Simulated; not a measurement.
Crystal: CsBr.

```
CELL_PARAMETERS angstrom
4.32562 0.00000 0.00000
0.00000 4.32562 0.00000
0.00000 0.00000 4.32562
ATOMIC_POSITIONS crystal
Cs 0.00000 0.00000 0.00000
Br 0.50000 0.50000 0.50000
```

The cell comes from a database or a generator and needn't be the stable form of this composition.

```yaml
Program: an electronic-structure code
Task: relaxation of cell and atoms
Functional: PBEsol0
Potentials_or_basis: built-in PAW
Cutoff: "420 eV (not typed: the program's choice for these potentials)"
k_mesh: 4 × 4 × 4
Occupations: fermi-dirac, width 0.1 eV
Spin: no spin polarisation
```

At the start: volume 40.47 Å³/atom.

Problem. How do energy, volume and symmetry change on relaxing?

Solution. It ends after 5 steps and the volume is 38.25 Å³/atom (-5.5 %); space group Pm-3m (No. 221, to 0.05 Å).

Step by step:
```
step  energy change (eV)  largest force (eV/Å)  volume (Å³)
   1              0.0000                0.0000        80.94
   2             -0.0072                0.0000        79.25
   3             -0.0123                0.0000        76.15
   4             -0.0123                0.0000        76.50
   5             -0.0115                0.0000        76.50
```

Final structure:
```
Cs Br
1.0
     4.24505    0.00000    0.00000
     0.00000    4.24505    0.00000
     0.00000    0.00000    4.24505
Cs Br
1 1
Direct
  0.00000 0.00000 0.00000
  0.50000 0.50000 0.50000
```

Caveat: the plane-wave basis is chosen anew once the cell has moved, so the energies of steps on either side of that aren't comparable; the PAW data sets come from PBE, with cores solved anew for the run's functional, which leaves a small shift of forces and pressure.

Time and hardware: the PBEsol0 cell relaxation behind this (2 atoms in its input) took 2.4 min of wall time on 2 threads of Intel Xeon at 2.5 GHz (Skylake/Cascade Lake), with a peak memory of 1.1 GiB. Launch command: `dft run input.yaml --threads 2 --pin off --max-ram 5632MiB --backend cpu --events-out ev --progress --plain --runs-dir out`. The host was shared, and the program was a development build.
